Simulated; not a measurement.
# MgCl2 (P-3m1): how far a G0W0 gap depends on its settings

Aim: test how the G0W0 gap of the known phase of MgCl2 (P-3m1) with 3 atoms a cell moves with the number of bands, the screening cutoff and the other choices.

Code: the unnamed code. G0W0, plane waves. Calculated at 0 K for a non-magnetic cell.

4 further runs of the same task are left out: 1 for a known fault of the program, 3 that didn't finish.

**1. Starting point**

The cell was relaxed beforehand with r2SCAN+rVV10.

The symmetry is P-3m1 (No. 164, trigonal); conventional cell a = 3.623 Å, c = 5.837 Å, 22.12 Å³ an atom. Near Mg stand 6 Cl at 2.50 Å; near Cl stand 3 Mg at 2.50 Å.

Coordinates:

```cif
data_structure
_symmetry_space_group_name_H-M 'P 1'
_symmetry_Int_Tables_number 1
_cell_length_a 3.6233
_cell_length_b 3.6233
_cell_length_c 5.8375
_cell_angle_alpha 90.000
_cell_angle_beta 90.000
_cell_angle_gamma 120.000
_cell_volume 66.37
loop_
_atom_site_label
_atom_site_type_symbol
_atom_site_fract_x
_atom_site_fract_y
_atom_site_fract_z
_atom_site_occupancy
Mg1 Mg 0.00000 0.00000 0.00000 1
Cl1 Cl 0.33333 0.66667 0.23443 1
Cl2 Cl 0.66667 0.33333 0.76557 1
```

**2. From HSE06, 30 empty bands, 40 eV**

input.yaml

```yaml
crystal:
  lattice:
    - [3.6232578137, 0.0, 0.0]
    - [-1.8116289068, 3.1378333111, 0.0]
    - [0.0, 0.0, 5.8374515826]
  atoms:
    - { symbol: Mg, position: [0.0, 0.0, 0.0] }
    - { symbol: Cl, position: [0.3333333333, 0.6666666667, 0.2344268857] }
    - { symbol: Cl, position: [0.6666666667, 0.3333333333, 0.7655731143] }
kpoints:
  mp_grid: { grid: [6, 6, 2] }
hamiltonian:
  xc: hse06
scf:
  occupations: { method: fixed }
gw:
  n_empty_bands: 30
  ecut_chi: 40
  qp_bands: [v1, c1]
  qp_kpoints: band_edges
  screening: { model: contour_deformation }
```

Launch:

```bash
$ dft run input.yaml --threads 4 --pin off --max-ram 3686MiB --backend cpu --events-out ev --progress --plain --runs-dir out
```

Log:

```text
Warning: RAYON_NUM_THREADS=4 ignored (pool sized by the plan → 4); use --threads N
Engine: dft, aarch64-unknown-linux-gnu
Pseudopotentials: kind: paw
Pseudopotential: Mg, paw, valence charge 10, recommended cutoff 420 eV (normal), Mg.paw
Pseudopotential: Cl, paw, valence charge 7, recommended cutoff 420 eV (normal), Cl.paw
Functional definition: HSE06
  parameter a = 0.25
  parameter omega = 0.11/bohr
  exchange = pbe_x - a*pbe_x_sr(omega) + a*exact_x_sr(omega)
  correlation = pbe_c
davidson cushion auto → on  (no smearing: the cushion is to keep the highest requested band from converging to the state above it; pin scf.eigensolver.cushion to override)
Crystal: 3 atoms, lattice volume = 66.367 Å³
Basis set: ecut = 420 eV, 1303 PW (Γ)
Bands: 16, of which v1, the nominal top of the filled ones, is band 12 counted from 1 (11 counted from 0)
Symmetry: 12 space group operations
Space group: P-3m1 (ITA 164), of the structure as read, at distance tolerance 4.0e-5 Å
k-points: 14 of 72
Non-local potential: Mg, projectors of the file, l = 0: 3, l = 1: 2, l = 2: 1
Non-local potential: Cl, projectors of the file, l = 0: 2, l = 1: 2, l = 2: 2
PAW form: soft (Blöchl's): semilocal exchange-correlation on the pseudo side does not see the compensation charge
PAW frozen core: Mg, regenerated for the run's functional, and the local potential with it (the file was generated under x = pbe(κ = 0.804, μ = 0.2195149727645171), c = pbe(β = 0.06672455060314922))
PAW frozen core: Cl, regenerated for the run's functional, and the local potential with it (the file was generated under x = pbe(κ = 0.804, μ = 0.2195149727645171), c = pbe(β = 0.06672455060314922))
PAW one-centre angular grid: Mg, 110 points (default); XC on 96 Gauss nodes
PAW one-centre angular grid: Cl, 110 points (default); XC on 64 Gauss nodes
Initial density: superposition of atomic densities (neutral atoms: chi_scale 0, normalization atom), corrected by the library's trained network
Initial wavefunctions: pseudopotential atomic-orbital guess
Functional: x = pbe(κ = 0.804, μ = 0.2195149727645171), c = pbe(β = 0.06672455060314922), warm-up for x = pbe(κ = 0.804, μ = 0.2195149727645171) + 0.25 (exact − pbe) at short range (hse, ω = 0.20786987370883472 Å⁻¹), c = pbe(β = 0.06672455060314922); HSE06 as pw.x's `hse` composes it (authors' and Libxc's form: `xc: wpbeh`)
SCF iter   1: F=—  HF=-4088.363033 eV  |F-HF|=—  |Δ(HF+E_count)|=         —  Δρ=8.36e-4  dr2=4.95e-4  ethr=1.77e-3  ⟨swp⟩=2.0  Hψ=1650  notcnv=0
preconditioner: auto → none  [insulator: Δε(μ)=5.544 eV  Ē_g=13.079 eV  n_scr=22 (ndim 8)  ℏωp=18.2 eV  f_vac=0.066]
iter 2 solved again at ethr=5.97e-8 eV; its pass at ethr=2.06e-6 eV (dr2=1.43e-5 eV) is discarded
SCF iter   2: F=-4088.362632 eV  HF=-4088.362620 eV  |F-HF|=1.23e-5  |Δ(HF+E_count)|=   4.13e-4  Δρ=2.32e-4  dr2=1.45e-5  ethr=5.97e-8  ⟨swp⟩=3.1  Hψ=1261  notcnv=0  defer=2
SCF 1 stopped early in 2 iterations: F = -4088.362632 eV  dr2 = 1.45e-5
Initial density: handed on by an earlier stage of this run
Initial wavefunctions: those handed on with the density
Functional: x = pbe(κ = 0.804, μ = 0.2195149727645171) + 0.25 (exact − pbe) at short range (hse, ω = 0.20786987370883472 Å⁻¹), c = pbe(β = 0.06672455060314922); HSE06 as pw.x's `hse` composes it (authors' and Libxc's form: `xc: wpbeh`)
Exchange kernel: α = 0.2500, screened, ω = 0.2079 Å⁻¹, Wigner–Seitz truncation, v(0) = 1019.3790 eV·Å³, q-mesh 6×6×2, nearest image of the exchange supercell L = 11.67 Å, pair-density grid 15×15×24, without the augmentation charges, whose exchange is taken in its separable form by FFT convolution over the k-point mesh (sized by the pseudopotential files, 24×24×40 at the most), smooth part of the exact exchange by density-matrix convolution
Frozen-core exchange: fock
SCF iter   1: F=—  HF=-4090.218726 eV  |F-HF|=—  |Δ(HF+E_count)|=         —  Δρ=3.70e-3  dr2=5.11e-3  ethr=6.04e-7  ⟨swp⟩=8.1  Hψ=1211  notcnv=0
preconditioner: auto → none  [insulator: Δε(μ)=6.922 eV  Ē_g=14.947 eV  n_scr=22 (ndim 8)  ℏωp=18.2 eV  f_vac=0.067]
SCF iter   2: F=—  HF=-4090.216679 eV  |F-HF|=—  |Δ(HF+E_count)|=   2.05e-3  Δρ=1.54e-3  dr2=1.26e-3  ethr=6.04e-7  ⟨swp⟩=4.0  Hψ=811  notcnv=0
SCF iter   3: F=—  HF=-4090.216485 eV  |F-HF|=—  |Δ(HF+E_count)|=   1.94e-4  Δρ=3.38e-4  dr2=4.12e-4  ethr=6.04e-7  ⟨swp⟩=3.4  Hψ=738  notcnv=0
SCF iter   4: F=—  HF=-4090.219491 eV  |F-HF|=—  |Δ(HF+E_count)|=   3.01e-3  Δρ=3.44e-4  dr2=5.37e-5  ethr=6.04e-7  ⟨swp⟩=4.0  Hψ=800  notcnv=0
SCF iter   5: F=—  HF=-4090.219480 eV  |F-HF|=—  |Δ(HF+E_count)|=   1.18e-5  Δρ=5.49e-5  dr2=3.79e-6  ethr=2.08e-7  ⟨swp⟩=3.0  Hψ=550  notcnv=0
SCF iter   6: F=-4090.219513 eV  HF=-4090.219515 eV  |F-HF|=1.97e-6  |Δ(HF+E_count)|=   3.54e-5  Δρ=5.37e-5  dr2=2.76e-6  ethr=3.41e-9  ⟨swp⟩=4.7  Hψ=921  notcnv=0  defer=1
SCF 2 stopped early in 6 iterations: F = -4090.219513 eV  dr2 = 2.76e-6
hybrid outer 1: dexx = +3.232e-3 eV, tail = 3.07e-5 eV
Exchange kernel: α = 0.2500, screened, ω = 0.2079 Å⁻¹, Wigner–Seitz truncation, v(0) = 1019.3790 eV·Å³, q-mesh 6×6×2, nearest image of the exchange supercell L = 11.67 Å, pair-density grid 15×15×24, without the augmentation charges, whose exchange is taken in its separable form by FFT convolution over the k-point mesh (sized by the pseudopotential files, 24×24×40 at the most), smooth part of the exact exchange by density-matrix convolution
Frozen-core exchange: fock
SCF iter   1: F=—  HF=-4090.219463 eV  |F-HF|=—  |Δ(HF+E_count)|=         —  Δρ=2.57e-5  dr2=3.45e-7  ethr=6.39e-7  ⟨swp⟩=2.2  Hψ=507  notcnv=0
preconditioner: auto → none  [insulator: Δε(μ)=6.953 eV  Ē_g=14.956 eV  n_scr=22 (ndim 8)  ℏωp=18.2 eV  f_vac=0.074]
iter 2 solved again at ethr=1.07e-10 eV; its pass at ethr=1.34e-9 eV (dr2=2.57e-8 eV) is discarded
SCF iter   2: F=-4090.219463 eV  HF=-4090.219463 eV  |F-HF|=5.78e-10  |Δ(HF+E_count)|=   2.88e-8  Δρ=1.01e-5  dr2=4.75e-8  ethr=1.07e-10  ⟨swp⟩=2.1  Hψ=1269  notcnv=0
SCF 3 converged in 2 iterations: F = -4090.219463 eV  dr2 = 4.75e-8
hybrid outer 2: dexx = +1.723e-7 eV, tail = 1.09e-7 eV, Δε = 1.64e-3 eV (about 1.81e-4 eV left of the loop's levels)
NSCF: frozen V_eff on 14 k-points
Exchange-term sweep: 0 of 14 (spin, k) points
Exchange-term sweep: 1 of 14 (spin, k) points
Exchange-term sweep: 2 of 14 (spin, k) points
Exchange-term sweep: 3 of 14 (spin, k) points
Exchange-term sweep: 4 of 14 (spin, k) points
Exchange-term sweep: 5 of 14 (spin, k) points
Exchange-term sweep: 6 of 14 (spin, k) points
Exchange-term sweep: 7 of 14 (spin, k) points
Exchange-term sweep: 8 of 14 (spin, k) points
Exchange-term sweep: 9 of 14 (spin, k) points
Exchange-term sweep: 10 of 14 (spin, k) points
Exchange-term sweep: 11 of 14 (spin, k) points
Exchange-term sweep: 12 of 14 (spin, k) points
Exchange-term sweep: 13 of 14 (spin, k) points
Exchange-term sweep: 14 of 14 (spin, k) points
G₀W₀ screening: q 1/14
G₀W₀ screening: q 2/14 (q-point 11)
G₀W₀ screening: q 3/14 (q-point 12)
G₀W₀ screening: q 4/14 (q-point 3)
G₀W₀ screening: q 5/14 (q-point 4)
G₀W₀ screening: q 6/14 (q-point 5)
G₀W₀ screening: q 7/14 (q-point 6)
G₀W₀ screening: q 8/14 (q-point 9)
G₀W₀ screening: q 9/14 (q-point 10)
G₀W₀ screening: q 10/14 (q-point 7)
G₀W₀ screening: q 11/14 (q-point 8)
G₀W₀ screening: q 12/14 (q-point 13)
G₀W₀ screening: q 13/14 (q-point 14)
G₀W₀ screening: q 14/14 (q-point 2)
G₀W₀ self-energy: k 1/11
G₀W₀ self-energy: k 2/11
G₀W₀ self-energy: k 3/11
G₀W₀ self-energy: k 4/11
G₀W₀ self-energy: k 5/11
G₀W₀ self-energy: k 6/11
G₀W₀ self-energy: k 7/11
G₀W₀ self-energy: k 8/11
G₀W₀ self-energy: k 9/11
G₀W₀ self-energy: k 10/11
G₀W₀ self-energy: k 11/11
hybrid SCF converged: 2 outer / 8 inner (+2 warm-up), last move |dexx| = 1.72e-7 eV, tail = 1.09e-7 eV
Stability not checked: this state was not tested for a lower state beside it, because the functional holds exact exchange (a hybrid, or Hartree-Fock), whose exchange loop this test does not read (fock_operator; see scf.lower_state_search)
Free energy (F): -4090.219463 eV
Frozen-core exchange: fock
Harris-Foulkes:  -4090.219463 eV  (|F-HF|=5.78e-10)
Internal energy: -4090.219463 eV  (E = F + TS)
E sigma→0 (E₀):  -4090.219463 eV
Fermi energy:    1.308926 eV
--- Per-component energies (eV) ---
  E_band       = -461.439542
  E_kinetic    = 400.473755
  E_local      = -2394.733281  (includes V_loc(G=0)·N_el)
  E_nonlocal   = 151.159401
  E_hartree    = 871.386116
  E_xc         = -196.841013
  E_vxc        = -226.308702  (∫ρ·V_xc dr)
  E_exx        = -82.299196  (= α·E_x^exact, valence–valence)
  E_paw        = -1578.279983  (= ΣΔE_a)
  E_vpaw       = 29.790297  (= ΣTr[D̂ρ^β])
  E_aug_tail   = 0.000179  (compensation charges beyond the density's cutoff)
  E_ewald      = -1260.828261
  E_core_change = -0.257181  (= ΣΔE_core)
  E_smearing   = -0.000000  (= −TS)
  E_closure    = -0.000000  (closes the sum)
  Σ components = -4090.219463   (vs F -4090.219463, Δ=0.00e0)
--- Band table (eV; the first three rows and the last of 14) ---
  k-point 0: bands = ["-76.9013", "-41.8044", "-41.7999", "-41.7999", "-13.8712", "-12.9465", "-2.1904", "0.5251", "0.5251", "1.0163", "1.0163", "1.3089", "8.2618", "9.7294"]
  k-point 1: bands = ["-76.9013", "-41.8044", "-41.7999", "-41.7999", "-13.7187", "-13.1433", "-1.3313", "0.0716", "0.6002", "0.6002", "0.9361", "0.9361", "9.4537", "9.7664"]
  k-point 2: bands = ["-76.9012", "-41.8042", "-41.8017", "-41.8004", "-13.7080", "-12.8855", "-1.9834", "-0.2814", "0.2916", "0.2955", "0.9463", "1.2269", "9.2515", "10.5907"]
  k-point 13: bands = ["-76.9009", "-41.8050", "-41.8050", "-41.8032", "-12.8612", "-12.8612", "-1.7765", "-1.6188", "-1.6188", "-0.7980", "0.7320", "0.7320", "10.9528", "11.6224"]
  guard bands above this table: 2 of the run's 16 bands. The solve was not asked for them (output.publish_guard_bands: true or output.eigenvalues: true publishes all)
--- G₀W₀: contour deformation, 5 samples at zero and on the imaginary axis and 1 off it, 72 q-points, 30 empty bands' worth ---
  eigenvalues of the whole cell's RPA ε∞ on this k-mesh (on a slab, of 1 + 4πα/V) = 2.3077, 2.4843, 2.4843; static W/v taken at q = 0 is 0.419243
  gw.qp_kpoints: band_edges: 11 of 14 stored k-points solved, in 1 pass; an edge of the gap read off the rows below is read off those points alone
    valence top: of the k-points left out ik 13 came nearest to being solved in a further pass, in band 12 (counted from 1, as in the quasiparticle table): it holds the edge there only if its correction is more favourable than any solved in that band by at least 0.577 eV; those differ by 0.177 eV
    conduction bottom: of the k-points left out ik 10 came nearest to being solved in a further pass, in band 13 (counted from 1, as in the quasiparticle table): it holds the edge there only if its correction is more favourable than any solved in that band by at least 1.944 eV; those differ by 0.527 eV
    ik  band        ε_KS         Σx   Σc(E_QP)       V_xc       Z   E_QP_lin       E_QP  E_QP is
     0    12      1.3089   -21.5900     2.7694   -18.3225  0.8394     0.8090     0.8107  root
     0    13      8.2618    -6.5431    -2.9989   -10.5665  0.8753     9.2917     9.2862  root
     1    12      0.9361   -21.3785     2.7248   -18.1406  0.8404     0.4212     0.4230  root
     1    13      9.4537    -7.2947    -3.0671   -11.6537  0.8691    10.7552    10.7457  root
     2    12      1.2269   -21.5404     2.7754   -18.2554  0.8390     0.7155     0.7173  root
     2    13      9.2515    -7.1637    -3.0115   -11.3515  0.8706    10.4356    10.4278  root
     3    12      0.8251   -21.2579     2.7368   -17.9868  0.8398     0.2889     0.2908  root
     3    13     10.0628    -7.6728    -3.0936   -12.2111  0.8654    11.5202    11.5076  root
     4    12      0.8571   -21.1705     2.7965   -17.8060  0.8374     0.2868     0.2891  root
     4    13      9.8612    -5.8777    -2.9402   -10.2160  0.8711    11.2704    11.2593  root
     5    12      0.5916   -21.0490     2.7618   -17.7113  0.8385     0.0134     0.0157  root
     5    13      9.8153    -6.3923    -2.9691   -10.7986  0.8698    11.2643    11.2525  root
     6    12      0.6657   -21.1500     2.7598   -17.8313  0.8387     0.1046     0.1068  root
     6    13      9.4543    -5.5189    -2.8816    -9.7684  0.8734    10.8325    10.8223  root
     7    12      0.5315   -20.8948     2.8231   -17.4521  0.8361    -0.0910    -0.0882  root
     7    13      9.4513    -6.1255    -2.9138   -10.4393  0.8718    10.8622    10.8513  root
     8    12      1.0060   -21.3311     2.7886   -17.9985  0.8381     0.4599     0.4620  root
     8    13     10.4544    -7.8964    -3.1113   -12.5010  0.8630    11.9619    11.9477  root
    11    12      0.7340   -21.1428     2.8037   -17.7575  0.8373     0.1500     0.1524  root
    11    13     10.2421    -7.0145    -2.9881   -11.5540  0.8667    11.8079    11.7934  root
    12    12      0.1755   -20.5713     2.8468   -17.0489  0.8345    -0.5036    -0.5001  root
    12    13     10.1502    -6.0497    -2.9133   -10.4271  0.8706    11.6267    11.6144  root
```

It took 29 s on 4 threads of Arm Neoverse N1, shared host; peak memory 0.94 GiB.

On its 6×6×2 mesh the gap goes from 6.95 eV (HSE06) to 8.48 eV, a shift of +1.53 eV, with 30 empty bands and a screening cutoff of 40 eV. The renormalisation factors Z of the two edge bands lie between 0.83 and 0.88.

(Continued in part 2 of 2.)
